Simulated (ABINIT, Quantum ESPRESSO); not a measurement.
Given: the input of a run of Quantum ESPRESSO 7.5 on SiB6. 

pw.in

```
&CONTROL
  calculation = 'scf'
  prefix = 'pwscf'
  outdir = './tmp'
  pseudo_dir = './pseudo'
  tprnfor = .true.
  tstress = .true.
  disk_io = 'low'
/
&SYSTEM
  ibrav = 0
  nat = 7
  ntyp = 2
  ecutwfc = 55
  ecutrho = 440
  nbnd = 18
  occupations = 'smearing'
  smearing = 'fd'
  degauss = 0.00367493
/
&ELECTRONS
  conv_thr = 1.4d-09
  electron_maxstep = 120
  mixing_beta = 0.5
/
ATOMIC_SPECIES
Si    28.0850 Si.pbe-n-rrkjus_psl.1.0.0.UPF
B     10.8100 b_pbe_v1.4.uspp.F.UPF
CELL_PARAMETERS angstrom
   4.1300000000    0.0000000000    0.0000000000
   0.0000000000    4.1300000000    0.0000000000
   0.0000000000    0.0000000000    4.1300000000
ATOMIC_POSITIONS crystal
Si     0.0000000000    0.0000000000    0.0000000000
B      0.5000000000    0.5000000000    0.7900000000
B      0.5000000000    0.5000000000    0.2100000000
B      0.5000000000    0.7900000000    0.5000000000
B      0.7900000000    0.5000000000    0.5000000000
B      0.5000000000    0.2100000000    0.5000000000
B      0.2100000000    0.5000000000    0.5000000000
K_POINTS automatic
7 7 7 0 0 0
```

Contents of pp_density.in:

```
&INPUTPP
  prefix = 'pwscf'
  outdir = './tmp'
  filplot = 'density.dat'
  plot_num = 0
/
&PLOT
  nfile = 1
  filepp(1) = 'density.dat'
  iflag = 3
  output_format = 6
  fileout = 'density.cube'
/
```

The input pp_potential.in:

```
&INPUTPP
  prefix = 'pwscf'
  outdir = './tmp'
  filplot = 'potential.dat'
  plot_num = 11
/
&PLOT
  nfile = 1
  filepp(1) = 'potential.dat'
  iflag = 3
  output_format = 6
  fileout = 'potential.cube'
/
```

Potentials or basis: SSSP 1.3 efficiency PBE.

The run is started by

```sh
$ OMP_NUM_THREADS=1 pw.x -in pw.in > pw.out
$ OMP_NUM_THREADS=1 pp.x -in pp_density.in > pp_density.out
$ OMP_NUM_THREADS=1 pp.x -in pp_potential.in > pp_potential.out
```

Question: What does the same run look like in ABINIT 10.8.3 (patched build)? Potentials or basis there: JTH PAW PBE v2.0, cutoff 408 eV.

Answer: As run (cutoffs and basis follow the program's own potentials, and thresholds, step limits or extra output files can differ):

run.abi

```
# Pseudopotentials
pp_dirpath "./"
pseudos "Si.GGA_PBE-JTH.xml, B.GGA_PBE-JTH.xml"

# Structure
structure "poscar:POSCAR"
natom 7

# Plane-wave basis
ecut 408.170794 eV
pawecutdg 30.0
pawovlp 30

# k points
kptopt 1
ngkpt 7 7 7
nshiftk 1
shiftk 0.0 0.0 0.0

# Exchange and correlation
ixc 11

# Bands and occupations
nband 16
occopt 3
tsmear 0.05 eV

# SCF cycle
nstep 100
tolvrs 1.0e-9

# Output
iomode 3
prtwf 0
prteig 0
prtebands 0
enunit 1
prtden 1
prtvha 1
prtvclmb 1
prtpot 1
```

File POSCAR:

```
SiB6
1.0
    4.1300000000      0.0000000000      0.0000000000
    0.0000000000      4.1300000000      0.0000000000
    0.0000000000      0.0000000000      4.1300000000
Si B
1 6
Direct
    0.0000000000      0.0000000000      0.0000000000  Si
    0.5000000000      0.5000000000      0.7900000000  B
    0.5000000000      0.5000000000      0.2100000000  B
    0.5000000000      0.7900000000      0.5000000000  B
    0.7900000000      0.5000000000      0.5000000000  B
    0.5000000000      0.2100000000      0.5000000000  B
    0.2100000000      0.5000000000      0.5000000000  B
```

Potentials or basis: JTH PAW PBE v2.0.

Launch:

```sh
$ abinit run.abi > log 2>&1
```

Both were run:

|  | Quantum ESPRESSO | ABINIT |
| --- | --- | --- |
| Pressure | 3.5 GPa | 4.2 GPa |
| Largest force | 2.646 eV/Å | 2.739 eV/Å |

Pressure is positive in compression.

Wall times with 7 atoms in the input: PBE single point in Quantum ESPRESSO, 32 s, on one thread of Arm Neoverse V1. The hosts were shared with other jobs.
